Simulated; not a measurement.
# La3AgSnS7: 139La NMR of the central transition

Cell: a Materials Project structure (computed, not necessarily an observed phase).

```cif
data_La3AgSnS7
_symmetry_space_group_name_H-M 'P6_3'
_symmetry_Int_Tables_number 173
_cell_length_a 10.4768
_cell_length_b 10.4768
_cell_length_c 6.0714
_cell_angle_alpha 90.000
_cell_angle_beta 90.000
_cell_angle_gamma 120.000
loop_
_atom_site_label
_atom_site_type_symbol
_atom_site_symmetry_multiplicity
_atom_site_Wyckoff_symbol
_atom_site_fract_x
_atom_site_fract_y
_atom_site_fract_z
La La 6 c 0.3588 0.2269 0.5819
Ag Ag 2 a 0.0000 0.0000 0.5025
Sn Sn 2 b 0.6667 0.3333 0.1575
S11 S 6 c 0.1664 0.8987 0.5552
S17 S 6 c 0.0937 0.5778 0.8278
S23 S 2 b 0.6667 0.3333 0.7657
```

One atom of each set is listed.

The numbers come from a DFT calculation (r2SCAN, plane waves and PAW, scalar-relativistic, 500 eV cutoff, Γ-centred 3×3×5 k-points, Fermi–Dirac smearing 0.02 eV).

139La has I = 7/2 and Q = 206.0 mb (Pyykkö 2018); at 21.1 T its Larmor frequency is ν₀ = 127.9 MHz (from the bare nuclear moment; shielding lowers the observed one by a per cent or two). Only the quadrupole interaction is simulated: positions count from each site's isotropic chemical shift, and shift anisotropy, dipolar and J coupling are left out.

Simulated pattern of one La site (static powder, Gaussian broadening 10 kHz):

```tsv
offset (kHz)	height
-152.4	0
-146.4	1
-140.3	9
-134.3	20
-128.2	25
-122.2	26
-116.2	26
-110.1	27
-104.1	28
-98.1	29
-92.0	30
-86.0	31
-80.0	32
-73.9	33
-67.9	35
-61.8	36
-55.8	38
-49.8	40
-43.7	43
-37.7	46
-31.7	49
-25.6	54
-19.6	60
-13.6	70
-7.5	87
-1.5	100
4.5	97
10.6	80
16.6	56
22.7	36
28.7	29
34.7	27
40.8	25
46.8	24
52.8	23
58.9	22
64.9	18
70.9	8
77.0	1
83.0	0
```

Q: Which |C_Q| and η does the pattern imply?

A: The pattern spans 208 kHz before broadening and its centre of gravity is at -27.8 kHz, which fixes P_Q; the places of the horns and steps fix η. That gives P_Q = 37.3 MHz, |C_Q| = 32.7 MHz and η = 0.95. The sign of C_Q can't be read from the pattern.

The largest force is 0.3 eV/Å, so the atoms aren't at the calculated equilibrium and relaxing them would move these values. Without spin–orbit coupling (the program notes it for La) the gradients can shift by some per cent, and by up to a factor of two, as the program warns.

The run took 4.9 min of wall time (4.9 min of CPU time) and 2.1 GiB at its peak, on 1 thread of Arm Neoverse V1 (aarch64; 8 cores open to the job, memory cap 2.5 GiB, no GPU), a shared host with a load of 0.6 a core.
